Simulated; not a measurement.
GaN: energy from the work of forces and stress

```
CELL_PARAMETERS angstrom
3.18000 0.00000 0.00000
-1.59000 2.75396 0.00000
0.00000 0.00000 5.16600
ATOMIC_POSITIONS crystal
Ga 0.33333 0.66667 0.00000
Ga 0.66667 0.33333 0.50000
N 0.33333 0.66667 0.37500
N 0.66667 0.33333 0.87500
```

All numbers below come from DFT PBE, scalar-relativistic, plane waves, PAW.

Cutoff 420 eV; k points 12×12×6 on the computed 4-atom cell (Γ-centred); Gaussian smearing, width 0.02 eV; no spin polarisation.

At the start the stress (GPa, compression positive, xx yy zz yz xz xy) is 6.58 6.58 8.74 0.00 0.00 0.00 and the forces (eV/Å) are Ga1 (0.00, 0.00, -0.14); Ga2 (0.00, 0.00, -0.14); N3 (0.00, 0.00, 0.14); N4 (0.00, 0.00, 0.14). Each variant moves atoms by u and then strains the cell by ε, so an atom ends at (r + u)(1 + ε); shears are tensor components, each standing twice in ε. The starting volume is 45.24 Å³.

Variant 1: strain (xx yy zz yz xz xy, %) -1.30 -1.30 -2.80 0.00 0.00 0.00, moves (Å) Ga1 (0.000, 0.000, 0.100); Ga2 (0.000, 0.000, 0.100); N3 (0.000, 0.000, -0.100); N4 (0.000, 0.000, -0.100). There the stress is 7.06 7.06 73.24 0.00 0.00 0.00 GPa and the forces (eV/Å) are Ga1 (0.00, 0.00, -5.72); Ga2 (0.00, 0.00, -5.72); N3 (0.00, 0.00, 5.72); N4 (0.00, 0.00, 5.72).

Variant 2: strain (xx yy zz yz xz xy, %) 1.91 1.91 -4.09 0.00 0.00 0.00, moves (Å) Ga1 (0.000, 0.000, -0.060); Ga2 (0.000, 0.000, -0.060); N3 (0.000, 0.000, 0.060); N4 (0.000, 0.000, 0.060). There the stress is 4.03 4.03 14.64 0.00 0.00 0.00 GPa and the forces (eV/Å) are Ga1 (0.00, 0.00, 0.47); Ga2 (0.00, 0.00, 0.47); N3 (0.00, 0.00, -0.47); N4 (0.00, 0.00, -0.47).

Variant 3: strain (xx yy zz yz xz xy, %) -3.69 3.24 -2.77 3.09 -1.78 -6.00, moves (Å) Ga1 (-0.023, -0.016, -0.013); Ga2 (0.025, 0.012, -0.013); N3 (0.022, 0.015, 0.013); N4 (-0.024, -0.011, 0.013). There the stress is 28.66 5.07 22.35 -6.83 3.94 20.43 GPa and the forces (eV/Å) are Ga1 (1.71, 0.77, 0.19); Ga2 (-1.52, -1.09, 0.19); N3 (1.57, 1.12, -0.19); N4 (-1.75, -0.80, -0.19).

Variant 4: strain (xx yy zz yz xz xy, %) 3.82 3.82 -2.18 0.00 0.00 0.00, moves (Å) Ga1 (0.000, 0.000, -0.150); Ga2 (0.000, 0.000, -0.150); N3 (0.000, 0.000, 0.150); N4 (0.000, 0.000, 0.150). There the stress is -2.52 -2.52 -1.37 0.00 0.00 0.00 GPa and the forces (eV/Å) are Ga1 (0.00, 0.00, 1.14); Ga2 (0.00, 0.00, 1.14); N3 (0.00, 0.00, -1.14); N4 (0.00, 0.00, -1.14).

Question: Estimate each change of free energy from forces and stresses by the trapezoid rule along the path (r + tu)(1 + tε), t from 0 to 1, and compare with the computed change.

Answer: The derivative of the energy along the path is −F·u(1 + tε) for the atoms and −V σ(1 + tε)⁻¹ : ε for the cell, with F, σ and V taken at t (σ positive in compression; 1 eV/Å³ = 160.2 GPa). Averaging t = 0 and t = 1 gives, in meV per atom:
| variant | work on atoms | work on cell | sum | computed |
| --- | --- | --- | --- | --- |
| 1 | 284.7 | 91.3 | 376.0 | 313.7 |
| 2 | 9.3 | 20.4 | 29.8 | 32.6 |
| 3 | 0.1 | 170.5 | 170.6 | 164.8 |
| 4 | 73.4 | -5.2 | 68.2 | 105.3 |

The rule is exact for a quadratic energy surface and overshoots a term ct³ by c/2, so the difference between the last two columns measures the net anharmonic part along the path (terms of opposite sign can cancel, and the finite basis adds a little): 4 to 35 % here. The largest difference belongs to a path far outside the harmonic range.

The trapezoid estimate is too high for variants 1 and 3 and too low for variants 2 and 4, a pattern that follows the asymmetry of the Ga–N bond potential. In variant 1 the sublattice shift and the c-axis strain both shorten the bond along c, so overlap repulsion rises steeply and the restoring force reaches 5.72 eV/Å. Variants 2 and 4 shift the sublattices the other way, lengthening that bond and flattening the Ga–N bilayers. The restoring force then grows less than linearly, and the endpoint average misses part of the work done along the way. In variant 3, a mainly shear distortion, stretched and compressed bonds probably offset each other in part, leaving a small net excess.

The negative cell work in variant 4 reflects in-plane expansion relieving the initial compression, which is consistent with PBE's tendency to favour a slightly larger GaN cell. It does not indicate an elastic instability. The endpoint data alone cannot separate bond stretching from angular or strain–displacement coupling in the anharmonicity.

Time and hardware: 5 timed runs behind this (PBE single point; inputs of 4 atoms) needed 2.4 to 22 s of wall time each (median 7 s), on one thread of AMD EPYC 9R45 (Zen 5), where recorded. Some hosts were shared with other jobs. The program was a development build.
